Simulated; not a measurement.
Clean, relaxed (100) surface of ZrN, space group Fm-3m (No. 225) (top face towards +c; atoms held fixed, by place in the list: 1, 2, 3, 4):

```yaml
crystal:
  lattice:
    - [3.24296, 0.00000, 0.00000]
    - [0.00000, 3.24296, 0.00000]
    - [0.00000, 0.00000, 23.87936]
  atoms:
    - { symbol: Zr, position: [0.50000, 0.50000, 0.35596] }
    - { symbol: N, position: [0.00000, 0.00000, 0.35596] }
    - { symbol: Zr, position: [0.00000, 0.00000, 0.45199] }
    - { symbol: N, position: [0.50000, 0.50000, 0.45199] }
    - { symbol: Zr, position: [0.50000, 0.50000, 0.54794] }
    - { symbol: N, position: [0.00000, 0.00000, 0.54912] }
    - { symbol: Zr, position: [0.00000, 0.00000, 0.63992] }
    - { symbol: N, position: [0.50000, 0.50000, 0.64600] }
```

Method: DFT r2SCAN, scalar-relativistic, plane waves, PAW. Settings: cutoff 500 eV, Γ-centred mesh 9×9×1 on the computed 8-atom cell, Gaussian smearing of 0.10 eV; no spin polarisation. A dipole correction removes the field between periodic images along c.

With the adsorbate the run is spin-polarised, so any moments that the slab's own atoms take up count into E_ads.

W (atom) is adsorbed on the top face, one adsorbate per 10.5 Å², and relaxed from 2 starting sites (fractions of a and b). The adsorption energy is E(slab + adsorbate) − E(slab) − E(free adsorbate, spin-polarised where open-shell). Heights count from the highest slab atom after relaxation. Δφ is the top face's. Δp counts per cell along +c. Bonded neighbours lie within 1.25 times the sum of covalent radii (1.35 for H) and, on that scale, within 12 % of the closest. With the adsorbate the cell is lengthened along c to keep the vacuum.

```csv
start,ends at,E_ads (eV),height (Å),shortest contact,Δφ (eV),Δp (e·Å)
"top (N) at (0.50, 0.50)","(0.50, 0.50), 5 bonded neighbours (N and Zr)",-5.30,1.84,W–N 2.01 Å,+1.93,-0.118
"hollow (Zr-Zr) at (0.00, 0.50)","(0.00, 0.50), 2 bonded neighbours (Zr), largest slab move 0.5 Å",-3.35,2.34,W–Zr 2.85 Å,+2.10,-0.140
```

Among the sites tried, the lowest end comes from the top (N) at (0.50, 0.50) start; other sites may lie lower.

Each end is the local minimum or symmetric point that its start leads to. The slab is only 6.9 Å thick, so the energies aren't converged with thickness.

For at least one of the starts the bottom face's work function also shifts by over 0.1 eV: the slab is too thin to screen the adsorbate, so the work functions aren't converged with thickness.

The state reached may not be the lowest one. Semilocal functionals without U can misjudge the magnetic state of such a slab.

Wall-clock times, where recorded: r2SCAN cell relaxation (2 atoms), 20 s on 2 threads of Intel Xeon Platinum 8259CL (Skylake/Cascade Lake); r2SCAN single point, 5.8 min on 8 threads (processor not recorded); r2SCAN relaxation (3 runs, 8 to 9 atoms), 1.8 to 17 min each on 2 threads of Arm Neoverse V2. Launch command of the longest: `dft run input.yaml --threads 2 --pin off --max-ram 5120MiB --backend cpu --events-out ev --progress --plain --runs-dir out`. The times give a sense of scale, and aren't a controlled comparison. Some hosts were shared with other jobs. The program was a development build.
